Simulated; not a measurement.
The calculation used DFT PBE, scalar-relativistic, plane waves, PAW.

Plane waves to 420 eV, a k mesh through Γ of 8×8×4 on the computed 6-atom cell and Gaussian smearing (0.02 eV); no spin polarisation.

```
CELL_PARAMETERS angstrom
4.02949 0.00000 0.00000
0.00000 4.02949 0.00000
0.00000 0.00000 8.21486
ATOMIC_POSITIONS crystal
Bi 0.00000 0.50000 0.16236
Bi 0.50000 0.00000 0.83764
Br 0.00000 0.50000 0.65876
Br 0.50000 0.00000 0.34124
O 0.00000 0.00000 0.00000
O 0.50000 0.50000 0.00000
```

Q: Is this geometry at equilibrium? Which atom feels the largest force?

A: It isn't. Atom 1 (Bi) feels (0.00, 0.00, -1.46) eV/Å, 1.456 eV/Å in size, and symmetry-related atoms feel the same size.

Q: Give all forces and the stress.

A:
```csv
atom,Fx,Fy,Fz
Bi1,0.000,0.000,-1.456
Bi2,0.000,0.000,1.456
Br3,0.000,0.000,-0.085
Br4,0.000,0.000,0.085
O5,0.000,0.000,0.000
O6,0.000,0.000,0.000
```
Stress (GPa, compression positive):
```
-3.55  0.00  0.00
 0.00 -3.55  0.00
 0.00  0.00 -3.04
```

Spin–orbit coupling is left out, which can shift energies with elements as heavy as these.

Run time: the PBE single point behind this (6 atoms in its input) took 24 s on one thread (processor not recorded). The program was a development build.
